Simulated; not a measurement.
# KLuS₂ (NaFeO2-type structure), explained

**The experiment.** The Crystallography Open Database holds a measured cell of trigonal KLuS2 (space group R-3m) at 301 K (2014, doi:10.1107/S2052520613034574): a, c = 3.949, 21.871 Å, 24.61 Å³/atom.

The computed numbers are results of PBE, scalar-relativistic (no spin polarisation) in a plane-wave PAW code at 420 eV, 10×10×10 k-mesh, Gaussian smearing of 0.05 eV; PAW files: the program's generated set soft_2.

The start was a prototype's sites filled with these elements; the Crystallography Open Database holds the compound in this structure.

The relaxed structure (symmetry read at 0.01 Å). Symmetry: R-3m, No. 166, trigonal system. Conventional cell: a = 3.974 Å, b = 3.974 Å, c = 22.049 Å, α = 90.00°, β = 90.00°, γ = 120.00°. K (site symmetry -3m) is surrounded by 6 S at 3.19 Å. Around Lu (site symmetry -3m) lie 6 S at 2.72 Å. S (site symmetry 3m) is surrounded by 3 Lu at 2.72 Å. (Neighbours are counted to 15 % beyond the shortest distance.)

Task: Should it be a metal or an insulator?

Result: Formal charges K⁺, Lu³⁺, S²⁻ balance and leave closed shells on every ion, so a band insulator is expected, and the gap is 2.35 eV.

Task: What kind of gap is it?

Result: It is indirect: 2.35 eV, against 3.18 eV for the smallest direct gap. Within 0.6 eV of the edges the projected states are 94 % S 3p at the top of the valence band and 80 % Lu 5d at the bottom of the conduction band. The lowest excitation takes an electron from S back to Lu, as in polar semiconductors.

Task: What fixes the bond lengths?

Result: Shannon's ionic radii give a check on the bond lengths: K⁺ with 6 neighbours 1.38 Å + S²⁻ 1.84 Å = 3.22 Å against a computed mean of 3.19 Å; Lu³⁺ with 6 neighbours 0.86 Å + S²⁻ 1.84 Å = 2.70 Å against a computed mean of 2.72 Å. Sums and bonds agree within 3 %, so ion sizes set the bond lengths.

Task: How ionic is it?

Result: Bader charges against formal ones: K +0.79 (+1), Lu +1.93 (+3), S −1.36 (−2). The cations give up 68 % of the formal charge; Bader charges stay under formal ones because the anions' density reaches into the cations' basins.

Task: How stiff is it, in energy terms?

Result: B0·V0 = 44.9 GPa × 25.12 Å³ = 7.04 eV/atom sets the scale: near the minimum ΔE ≈ ½ B0 V0 x², with x = V/V0 − 1, and a pressure of 0.4 GPa squeezes the volume by about 1 %. At the ends of the curve: x = −5.5 % predicts 10.5 meV/atom and the run gives 11.7; x = +10.0 % predicts 35.5 meV/atom and the run gives 29.8. Compression costs more and expansion less than the parabola says, since the crystal stiffens as it shrinks; B0′ measures that.

All results together:

| Quantity | Value |
| --- | --- |
| Volume | 25.13 Å³/atom |
| Band gap | 2.35 eV |
| Smallest direct gap | 3.18 eV |
| Bader charges | K 0.79; Lu 1.93; S -1.36 e |
| f electrons (orthogonalised atomic orbitals) | Lu 13.99 |
| Formation energy from the elements (0 K, uncorrected) | -1.86 eV/atom |
| Bulk modulus (Birch–Murnaghan) | 45 GPa |
| Pressure derivative B0′ | 4.5 |

**Against experiment.** PBE gives 3.974, 22.049 Å and 25.13 Å³/atom, +2.1 % in volume (+0.7 % in length) from the database's cell. PBE usually overestimates volumes by a few per cent. The static lattice also lacks zero-point motion and thermal expansion, roughly 1.1 to 2.8 % in volume at 301 K by Grüneisen's rule, γ·3k_BT/(B0·V0) with γ of 1 to 2.5, so its own overestimate is larger than the figure.

Semilocal functionals underestimate band gaps, commonly by a third or more. Scalar-relativistic only: spin–orbit splittings of the heavy atoms' levels are missing.

Wall-clock times with 4 atoms in the input, where recorded: PBE fixed-volume relaxation (7 runs), 46 to 56 s each; PBE single point, 65 s. They ran on 2 threads of Arm Neoverse V1. Launch command: `dft run input.yaml --threads 2 --pin off --max-ram 2662MiB --backend cpu --events-out ev --progress --plain --runs-dir out`. This isn't a like-for-like benchmark. The hosts were shared, and the program was a development build.
